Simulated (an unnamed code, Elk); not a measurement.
**Density of states of W**

```cif
data_structure
_symmetry_space_group_name_H-M 'Fm-3m'
_symmetry_Int_Tables_number 225
_cell_length_a 4.0600
_cell_length_b 4.0600
_cell_length_c 4.0600
_cell_angle_alpha 90.000
_cell_angle_beta 90.000
_cell_angle_gamma 90.000
_cell_volume 66.92
loop_
_atom_site_label
_atom_site_type_symbol
_atom_site_symmetry_multiplicity
_atom_site_Wyckoff_symbol
_atom_site_fract_x
_atom_site_fract_y
_atom_site_fract_z
_atom_site_occupancy
W1 W 4 a 0.00000 0.00000 0.00000 1
```

The runs use the primitive cell with vectors (0.000, 2.030, 2.030), (2.030, 0.000, 2.030), (2.030, 2.030, 0.000) Å, to which the k mesh refers.

The geometry is COD entry 1534935, unchecked; take it as a test cell.

Spin–orbit coupling is left out, though it moves levels of the heavy atoms by tenths of an eV or more.

Computed with Elk 11.2.3 with local patches, DFT, PBE, all-electron APW+lo, Dirac cores, scalar-relativistic bands.

The runs use a Γ-centred 14×14×14 k mesh, Fermi–Dirac smearing of 0.0816 eV, R·Kmax = 8 on the mean sphere radius, lmax = 10, no spin polarisation; the unnamed code's LAPW agrees with Elk's plain run of this crystal in finding no gap (where the two part, Elk's levels and gaps are left out).

States per eV and cell, averaged over 0.4 eV, from -5.9 to 3.9 eV, with energies (bin centres) from the Fermi level; empty bins are left out. The partial columns, the largest 4 alone, are parts inside the muffin-tin spheres by angular momentum, or the part between the spheres (interstitial), summed over atoms of an element.

| E (eV) | total | W d | interstitial | W p | W s |
| --- | --- | --- | --- | --- | --- |
| -5.8 | 0.25 | 0.04 | 0.12 | 0.02 | 0.08 |
| -5.4 | 0.45 | 0.12 | 0.19 | 0.02 | 0.11 |
| -5.0 | 0.74 | 0.26 | 0.30 | 0.03 | 0.14 |
| -4.7 | 0.85 | 0.34 | 0.33 | 0.04 | 0.13 |
| -4.3 | 0.93 | 0.44 | 0.34 | 0.04 | 0.10 |
| -3.9 | 1.03 | 0.56 | 0.35 | 0.04 | 0.07 |
| -3.5 | 0.91 | 0.53 | 0.30 | 0.04 | 0.04 |
| -3.1 | 0.73 | 0.45 | 0.23 | 0.04 | 0.01 |
| -2.7 | 1.04 | 0.62 | 0.33 | 0.07 | 0.01 |
| -2.3 | 0.93 | 0.56 | 0.29 | 0.06 | 0.01 |
| -2.0 | 0.98 | 0.60 | 0.29 | 0.07 | 0.01 |
| -1.6 | 1.25 | 0.75 | 0.37 | 0.10 | 0.02 |
| -1.2 | 1.39 | 0.83 | 0.40 | 0.12 | 0.03 |
| -0.8 | 1.36 | 0.82 | 0.38 | 0.12 | 0.03 |
| -0.4 | 1.23 | 0.81 | 0.31 | 0.08 | 0.02 |
| 0.0 | 1.23 | 0.85 | 0.28 | 0.07 | 0.01 |
| 0.4 | 0.92 | 0.65 | 0.20 | 0.05 | 0.01 |
| 0.7 | 0.78 | 0.58 | 0.15 | 0.03 | 0.00 |
| 1.1 | 0.82 | 0.61 | 0.16 | 0.03 | 0.01 |
| 1.5 | 1.06 | 0.80 | 0.19 | 0.04 | 0.01 |
| 1.9 | 0.92 | 0.70 | 0.16 | 0.03 | 0.01 |
| 2.3 | 0.71 | 0.56 | 0.11 | 0.02 | 0.00 |
| 2.7 | 0.69 | 0.57 | 0.09 | 0.02 | 0.00 |
| 3.1 | 0.69 | 0.58 | 0.08 | 0.02 | 0.00 |
| 3.4 | 0.72 | 0.61 | 0.08 | 0.02 | 0.00 |
| 3.8 | 0.78 | 0.67 | 0.08 | 0.02 | 0.00 |

(1) Which of the resolved shells contributes most within 0.3 eV of the Fermi level?

(2) Where is the centre of the filled W d states between -15 eV and the top of the filled states?

Answers

(1) W d, with 70 % of all states there; W p follows with 6 %.

(2) -2.27 eV from the Fermi level.

Wall-clock times: unnamed code, 25 s on one thread of Arm Neoverse V2. The times give a sense of scale. Some hosts were shared, so the times are rough. The unnamed code was a development build.
